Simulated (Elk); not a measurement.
# Band table of MoP, speed of light × 0.9

```
CELL_PARAMETERS angstrom
3.22300 0.00000 0.00000
-1.61150 2.79120 0.00000
0.00000 0.00000 3.19100
ATOMIC_POSITIONS crystal
Mo 0.00000 0.00000 0.00000
P 0.33333 0.66667 0.50000
```

The cell is entry 1539074 of the Crystallography Open Database, unrelaxed.

All numbers are PBE results (scalar-relativistic) from Elk 11.2.3 (with local patches), with a Γ-centred 11×11×10 k mesh, Fermi–Dirac smearing of 0.054 eV, R·Kmax = 7.5, lmax = 8, sphere radii Mo 2.38, P 2.01 bohr, no spin polarisation. Methods: all-electron APW+lo with Dirac cores.

This run: speed of light scaled by 0.9.

The speed of light is scaled for the sake of the experiment; factors under 1 make relativity stronger than in nature.

Elk's basis wasn't converged run by run.

Path points, in fractions of the reciprocal vectors: Γ (0.000, 0.000, 0.000), M (0.500, 0.000, 0.000), K (0.333, 0.333, 0.000), A (0.000, 0.000, 0.500), L (0.500, 0.000, 0.500), H (0.333, 0.333, 0.500). Levels in eV from the Fermi level; bands 5 to 15, counted from the lowest band of the run. The gap is zero.

```
# k(1/Å) point b5 b6 b7 b8 b9 b10 b11 b12 b13 b14 b15
0.000 Γ -14.04 -4.22 -3.33 -3.33 -0.77 0.26 0.26 4.12 4.12 5.55 8.91
0.225 - -13.86 -4.34 -3.48 -3.18 -1.61 0.19 1.25 3.37 3.77 6.20 8.41
0.450 - -13.34 -5.03 -3.42 -2.74 -2.60 0.00 2.15 2.60 3.07 7.03 8.91
0.675 - -12.57 -6.02 -3.37 -3.35 -2.13 -0.21 1.56 2.39 3.75 6.88 9.88
0.900 - -11.77 -6.92 -3.82 -3.61 -1.57 -0.38 1.90 1.92 4.44 6.45 8.86
1.126 M -11.38 -7.34 -3.97 -3.77 -1.32 -0.44 1.72 2.34 4.65 6.11 8.32
1.342 - -11.29 -7.22 -4.06 -3.93 -1.20 -0.76 1.34 2.12 5.20 6.76 9.02
1.559 - -11.08 -6.91 -4.81 -3.83 -1.30 -0.67 0.77 1.49 6.29 8.02 10.83
1.775 K -10.94 -6.67 -5.31 -3.79 -1.54 -0.09 0.64 0.79 6.86 8.85 10.84
1.992 - -11.17 -6.74 -4.84 -3.78 -1.34 -0.69 0.51 1.65 6.34 8.13 10.94
2.209 - -11.83 -6.46 -4.01 -3.64 -1.58 -0.89 0.84 2.24 5.23 7.63 10.49
2.425 - -12.66 -5.78 -3.42 -3.22 -2.32 -0.41 1.40 2.44 3.93 7.94 9.12
2.642 - -13.39 -4.94 -3.41 -2.83 -2.51 -0.04 2.25 2.56 3.03 7.56 8.22
2.858 - -13.87 -4.33 -3.47 -3.19 -1.56 0.19 1.20 3.43 3.78 6.18 8.40
3.075 Γ -14.04 -4.22 -3.33 -3.33 -0.77 0.26 0.26 4.12 4.12 5.55 8.91
3.272 - -13.88 -4.44 -3.26 -3.26 -0.83 -0.13 -0.13 4.42 4.42 5.70 8.84
3.469 - -13.41 -5.18 -3.05 -3.05 -0.89 -0.89 -0.64 4.51 4.51 6.08 9.24
3.666 - -12.72 -6.33 -2.81 -2.81 -1.50 -1.50 0.04 3.92 3.92 6.64 10.68
3.863 - -11.96 -7.45 -2.72 -2.72 -1.71 -1.71 0.89 3.23 3.23 7.32 9.86
4.060 A -11.57 -7.97 -2.75 -2.75 -1.70 -1.70 1.32 2.94 2.94 7.94 8.79
4.285 - -11.54 -7.76 -2.98 -2.97 -1.89 -1.49 1.40 2.68 3.36 8.58 9.19
4.510 - -11.46 -7.22 -3.61 -3.50 -2.22 -0.88 1.58 2.45 4.36 9.18 9.54
4.735 - -11.34 -6.63 -4.43 -4.00 -2.21 0.02 1.76 2.65 5.50 7.90 8.09
4.960 - -11.22 -6.29 -5.10 -4.35 -1.62 0.97 1.85 3.17 5.85 6.36 6.82
5.185 L -11.16 -6.21 -5.35 -4.47 -1.12 1.43 1.84 3.53 4.91 6.21 6.68
5.348 - -11.13 -6.14 -5.74 -4.13 -1.23 1.69 1.86 3.46 4.81 5.98 7.23
5.510 - -11.04 -6.32 -5.98 -3.68 -1.39 1.72 2.48 3.33 4.54 5.76 6.90
5.672 - -10.94 -6.76 -5.82 -3.41 -1.41 1.61 3.28 3.41 4.23 5.60 5.78
5.835 H -10.89 -6.92 -5.76 -3.33 -1.36 1.54 3.29 4.09 4.20 4.91 5.52
6.052 - -10.98 -6.63 -5.86 -3.41 -1.61 1.69 2.89 3.18 4.67 5.72 6.19
6.268 - -11.16 -6.13 -5.84 -3.51 -2.14 1.35 1.83 2.84 6.03 6.34 7.84
6.485 - -11.34 -6.64 -4.79 -3.48 -2.39 0.06 1.74 2.51 5.42 8.58 8.70
6.701 - -11.47 -7.27 -3.74 -3.25 -2.23 -0.91 1.57 2.43 4.29 9.31 9.67
6.918 - -11.54 -7.78 -3.00 -2.92 -1.88 -1.50 1.40 2.70 3.33 8.54 9.17
7.135 A -11.57 -7.97 -2.75 -2.75 -1.70 -1.70 1.32 2.94 2.94 7.94 8.79
```

Time and hardware: the Elk run behind this (2 atoms in its input) took 78 s (wall time) on one thread of Arm Neoverse N1. Launch command: `OMP_NUM_THREADS=1 elk`. The host was shared with other jobs.
